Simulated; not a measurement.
Crystal: VRu.

```
CELL_PARAMETERS angstrom
2.99000 0.00000 0.00000
0.00000 2.99000 0.00000
0.00000 0.00000 2.99000
ATOMIC_POSITIONS crystal
Ru 0.00000 0.00000 0.00000
V 0.50000 0.50000 0.50000
```

Program: an electronic-structure code. Alike in all runs: task single point; level PBEsol; potentials or basis built-in PAW; cell as given; cutoff (eV) 420; smearing fermi-dirac 0.05 eV. Hardware: 2 threads of Intel(R) Xeon(R) 6975P-C (Granite Rapids), with other jobs on the host.

**Question.** Order these runs on this cell by their wall time, lowest first.
A. spin non-collinear, random start; k mesh 7 × 7 × 7
B. spin collinear, antiferromagnetic start; k mesh 9 × 9 × 9
C. spin off; k mesh 9 × 9 × 9

**Answer.** C (0.42 s), B (2.1 s), A (4.9 s).

Caveats: the starting moments weren't kept (some runs).
